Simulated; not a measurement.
Here is a calculation.

The input input.yaml:

```yaml
crystal:
  lattice:
    - [5.1340115123, 0.0, 0.0]
    - [0.0, 3.59888445, 0.0]
    - [-1.205881944, 0.0, 9.0894540011]
  atoms:
    - { symbol: Hf, position: [0.71441515, 0.25, 0.34864046] }
    - { symbol: Hf, position: [0.28558485, 0.75, 0.65135954] }
    - { symbol: S, position: [0.47284278, 0.75, 0.17804855] }
    - { symbol: S, position: [0.52715722, 0.25, 0.82195145] }
    - { symbol: S, position: [0.76229764, 0.75, 0.55190101] }
    - { symbol: S, position: [0.23770236, 0.25, 0.44809899] }
    - { symbol: S, position: [0.12427096, 0.25, 0.82181522] }
    - { symbol: S, position: [0.87572904, 0.75, 0.17818478] }
kpoints:
  mp_grid: { grid: [5, 7, 3] }
scf:
  occupations: { method: fermi_dirac, width: 0.05 }
hamiltonian:
  xc: pbesol
  pseudopotentials: { kind: all_electron, lapw: { basis_error: 0.001 } }
output:
  forces: true
  stress: true
  eigenvalues: true
  populations: true
```

Potentials or basis: all-electron LAPW, scalar-relativistic.

Launch:

```bash
$ dft run input.yaml --threads 4 --pin off --max-ram 12288MiB --backend cpu --events-out ev --progress --plain --runs-dir out
```

Task: Predict the largest force.

Result: 0.339 eV/Å.

Task: Estimate the pressure.

Result: -1.5 GPa.

Task: Estimate the Loewdin charges.

Result: Hf +0.63; S -0.05, -0.31 e.

Task: Predict the band gap on the k mesh.

Result: 1.00 eV, indirect (least direct gap 1.04 eV).

Stress tensor (GPa, compression positive):
```
-1.27  0.00  0.02
 0.00 -1.90  0.00
 0.02  0.00 -1.31
```

Caveat: spin-orbit coupling is left out, which moves the levels of the heavy elements; an odd mesh through Γ misses points on the zone boundary, where band edges often lie; this functional lacks dispersion, which binds the layers, so the pressure and a relaxed spacing across them are unreliable.

The gap isn't set beside the measured one, since this odd mesh misses points on the zone boundary.

Run time: the PBEsol single point behind this (8 atoms in its input) needed 22 s on 4 threads of Intel Xeon 6975P-C (Granite Rapids), with a peak memory of 1.2 GiB. The host was shared, so the time is rough. The program was a development build.
